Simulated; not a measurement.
A 7-atom cell of WBr6 (R-3) from a materials database, relaxed with r2SCAN+rVV10. The symmetry is R-3 (No. 148, trigonal); a = 6.383 Å, c = 17.501 Å in the conventional setting, 29.40 Å³ an atom. W has 6 Br at 2.46 Å; Br has 1 W at 2.46 Å.

```cif
data_structure
_symmetry_space_group_name_H-M 'R-3:H'
_symmetry_Int_Tables_number 148
_cell_length_a 6.3828
_cell_length_b 6.3828
_cell_length_c 17.5010
_cell_angle_alpha 90.000
_cell_angle_beta 90.000
_cell_angle_gamma 120.000
_cell_volume 617.46
loop_
_atom_site_label
_atom_site_type_symbol
_atom_site_symmetry_multiplicity
_atom_site_Wyckoff_symbol
_atom_site_fract_x
_atom_site_fract_y
_atom_site_fract_z
_atom_site_occupancy
W1 W 3 a 0.00000 0.00000 0.00000 1
Br1 Br 18 f 0.98299 0.33684 0.25237 1
```

4 runs of a plane-wave code on this cell differ in the functional (and in the settings that go with it). Levels are in eV from each run's valence top; v1 is the last filled band, c1 the first empty one.

Run A, mean stress +0.9 GPa (compression positive):
```
point     v2     v1    c1    c2
    Γ  -0.12   0.00  0.97  1.40
    T  -0.29  -0.29  1.33  1.55
   H₂  -0.39  -0.18  1.34  1.45
```

Run B, mean stress +0.4 GPa (compression positive):
```
point     v2     v1    c1    c2
    Γ  -0.14   0.00  2.10  2.58
    T  -0.33  -0.33  2.52  2.78
   H₂  -0.50  -0.30  2.52  2.65
```

Run C, mean stress +2.2 GPa (compression positive):
```
point     v2     v1    c1    c2
    Γ  -0.11   0.00  0.80  1.24
    T  -0.28  -0.28  1.15  1.39
   H₂  -0.39  -0.19  1.18  1.29
```

Run D, mean stress +0.5 GPa (compression positive):
```
point     v2     v1    c1    c2
    Γ  -0.14   0.00  1.45  1.91
    T  -0.32  -0.32  1.85  2.08
   H₂  -0.46  -0.27  1.84  1.96
```

Task: Match the runs to PBE, r2SCAN, HSE06, PBE0.

Result: A is r2SCAN, B is PBE0, C is PBE, D is HSE06. In order of the gap: PBE 0.80, r2SCAN 0.97, HSE06 1.45, PBE0 2.10 eV.

Spin-unpolarised throughout; all numbers are computed.

No spin-orbit coupling is included; it can move band edges with weight on the heavy atoms by tenths of an eV.

The program warns that its thresholds are loose for a hybrid's stress.

Timing: 6 timed runs behind this (inputs of 7 atoms) needed 10 s to 3.1 min of wall time each (median 33 s), on 4 threads of Arm Neoverse V1. Of these: PBE band structure, 10 s; r2SCAN single point, 15 s; r2SCAN+rVV10 relaxation, 51 s; HSE06 single point, 3 min; PBE0 single point, 3.1 min. Launch command: `dft run input.yaml --threads 4 --pin off --max-ram 5529MiB --backend cpu --events-out ev --progress --plain --runs-dir out`. The times give a sense of scale, and aren't a controlled comparison. The hosts were shared, so the times are rough. The program was a development build.
